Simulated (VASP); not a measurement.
MgZn2 under changes of volume

One of the cells (17.765 Å³/atom); the others are scaled copies at fixed shape and fractional positions:

```xyz
6
Lattice="3.0065 0.0000 0.0000 -1.5033 2.6037 0.0000 0.0000 0.0000 13.6160" Properties=species:S:1:pos:R:3 pbc="T T T"
Zn    1.5033    0.8679    7.8566
Zn    1.5033    0.8679   12.5675
Zn    0.0000    1.7358    1.0486
Zn    0.0000    1.7358    5.7595
Mg    0.0000    1.7358   10.2120
Mg    1.5033    0.8679    3.4040
```

The cell comes from a database or a generator and needn't be the stable form of this composition.

```yaml
Program: VASP 6.6.1
Functional: PBE
Potentials_or_basis: VASP PAW PBE potentials, release 64 (Zn, Mg)
Cutoff: 520 eV
k_mesh: 10 × 10 × 2
Occupations: fermi-dirac, width 0.05 eV
Spin: no spin polarisation
```

```csv
volume (Å³/atom),energy over the lowest point (meV/atom),pressure (GPa),largest force (eV/Å)
16.372,11.89,3.9,0.118
16.720,5.02,2.5,0.094
17.068,0.96,1.3,0.074
17.765,0.00,-0.8,0.041
18.113,?,?,?
18.462,6.88,-2.4,0.012
```

Q: What does the run at 18.113 Å³/atom give?

A: Energy over the lowest point 2.56 meV/atom; pressure -1.6 GPa; largest force 0.026 eV/Å.

Worked out: A Birch-Murnaghan fit of order 3 (a polynomial in V^(-2/3)) to the other rows has its minimum at 17.49 Å³/atom with B0 = V·E''(V) = 50 GPa and B' = 5.1 at fixed shape and positions, which overstates the stiffness. It gives 2.57 meV/atom at 18.113 Å³/atom, against the run's 2.56, and -dE/dV = -1.6 GPa, against -1.6.

Energies are extrapolated to zero smearing.

Run times: 6 timed runs behind this (PBE equation of state; inputs of 6 atoms) needed 2.8 to 3.1 min of wall time each (median 3 min), on one MPI rank of Intel Xeon Platinum 8175M (Skylake/Cascade Lake). Launch command: `mpirun -np 1 vasp_std > vasp.out`. The hosts were shared, so the times are rough.
